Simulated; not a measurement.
Input and command of a calculation (plane waves; scalar-relativistic PAW potentials unless the input names others):

```yaml
crystal:
  lattice:
    - [3.8677050138, 6.124e-07, -0.0028646089]
    - [-1.9338519765, 3.3495311026, 0.0028646089]
    - [-1.9359703129, 1.1177329813, 2.8446756391]
  atoms:
    - { symbol: Zr, position: [0.0, 0.0, 0.0] }
    - { symbol: S, position: [0.5, 0.5, 0.5] }
basis:
  ecutwfc: 420
kpoints:
  mp_grid: { grid: [9, 9, 12] }
hamiltonian:
  xc: pbe
scf:
  occupations: { method: fermi_dirac, width: 0.025 }
output:
  forces: true
  eigenvalues: true
  stress: true
```

```bash
dft run input.yaml --threads 2 --pin off --max-ram 6144MiB --backend cpu --events-out ev --progress --plain --runs-dir out
```

Abridged log:
```
Pseudopotentials: kind: paw
Pseudopotential: Zr, paw, valence charge 12, recommended cutoff 420 eV (normal)
Pseudopotential: S, paw, valence charge 6, recommended cutoff 420 eV (normal)
Functional definition: PBE
Crystal: 2 atoms, lattice volume = 36.828 Å³
Basis set: ecut = 420 eV, 711 PW (Γ), exchange–correlation on 54×54×50 points (8 copies of the dense FFT grid, shifted against one another)
Bands: 13, of which v1, the nominal top of the filled ones, is band 9 counted from 1 (8 counted from 0)
Symmetry: 4 space group operations
Space group: C2/m (ITA 12), of the structure as read, at distance tolerance 3.3e-5 Å
k-points: 275 of 972
Initial density: superposition of atomic densities (neutral atoms: chi_scale 0, normalization atom), corrected by the library's trained network
Initial wavefunctions: pseudopotential atomic-orbital guess
Functional: x = pbe(κ = 0.804, μ = 0.21951497), c = pbe(β = 0.06672455)
SCF iter   1: F=—  HF=-5088.628152 eV  |F-HF|=—  |Δ(HF+E_count)|=         —  Δρ=2.50e-3  dr2=1.63e-3  ethr=1.77e-3  ⟨swp⟩=5.8  Hψ=44482  notcnv=0  defer=4
automatic band count: the SCF goes on with 17 bands, as 13 were too few: the levels above may hold too much charge
SCF iter   2: F=—  HF=-5088.626076 eV  |F-HF|=—  |Δ(HF+E_count)|=   2.08e-3  Δρ=1.33e-3  dr2=4.30e-4  ethr=9.04e-6  ⟨swp⟩=2.3  Hψ=8685  notcnv=0  defer=388
SCF iter   3: F=—  HF=-5088.626200 eV  |F-HF|=—  |Δ(HF+E_count)|=   1.24e-4  Δρ=3.93e-4  dr2=3.91e-5  ethr=2.39e-6  ⟨swp⟩=2.8  Hψ=6139  notcnv=0  defer=388
SCF iter   4: F=—  HF=-5088.626212 eV  |F-HF|=—  |Δ(HF+E_count)|=   1.22e-5  Δρ=8.43e-5  dr2=1.86e-6  ethr=2.17e-7  ⟨swp⟩=2.0  Hψ=4475  notcnv=0  defer=388
SCF iter   5: F=-5088.626213 eV  HF=-5088.626213 eV  |F-HF|=2.44e-8  |Δ(HF+E_count)|=   7.23e-7  Δρ=1.62e-5  dr2=8.14e-8  ethr=1.03e-8  ⟨swp⟩=2.0  Hψ=6459  notcnv=0  defer=388
SCF iter   6: F=-5088.626213 eV  HF=-5088.626213 eV  |F-HF|=6.55e-10  |Δ(HF+E_count)|=   3.42e-8  Δρ=3.35e-6  dr2=3.00e-9  ethr=4.52e-10  ⟨swp⟩=5.6  Hψ=20451  notcnv=0
SCF 1 converged in 6 iterations: F = -5088.626213 eV  dr2 = 3.00e-9
SCF converged after 6 iterations
Free energy (F): -5088.626213 eV
Harris-Foulkes:  -5088.626213 eV  (|F-HF|=6.55e-10)
Internal energy: -5088.622431 eV  (E = F + TS)
E sigma→0 (E₀):  -5088.624322 eV
Entropy (-TS):   -0.003782 eV (-1.891 meV/atom)
Fermi energy:    14.312561 eV
--- Forces (eV/Å), atoms counted from 1 ---
  atom   1  Zr     0.00000000     0.00000000     0.00000000
  atom   2  S      0.00000000     0.00000000     0.00000000
--- Stress (GPa, compression-positive) ---
       -5.507885       0.047176      -0.056888
        0.047176      -5.453410       0.032844
       -0.056888       0.032844      -0.035054
  P = ⅓ Tr σ = -3.6654 GPa (-36.654 kbar)
```

Apart from outputs and empty bands, the input differs from a reference run on usual settings in scf.occupations.method: "gaussian" → "fermi_dirac"; scf.occupations.width: 0.1 → 0.025. The reference, at the same geometry (not necessarily relaxed), gave pressure -3.65 GPa, largest force 0.000 eV/Å, no gap on the mesh. This run converged in 6 SCF iterations (reference: 6) with an energy at zero smearing 0.13 meV/atom above the reference's, pressure -3.67 GPa, largest force 0.000 eV/Å, no gap on the mesh.

Of two of the runs behind this (inputs of 2 atoms), the shorter took 6 s of wall time and the longer 6.1 s, on 2 threads (processor not recorded). For example: PBE single point, 6 s. The program was a development build.
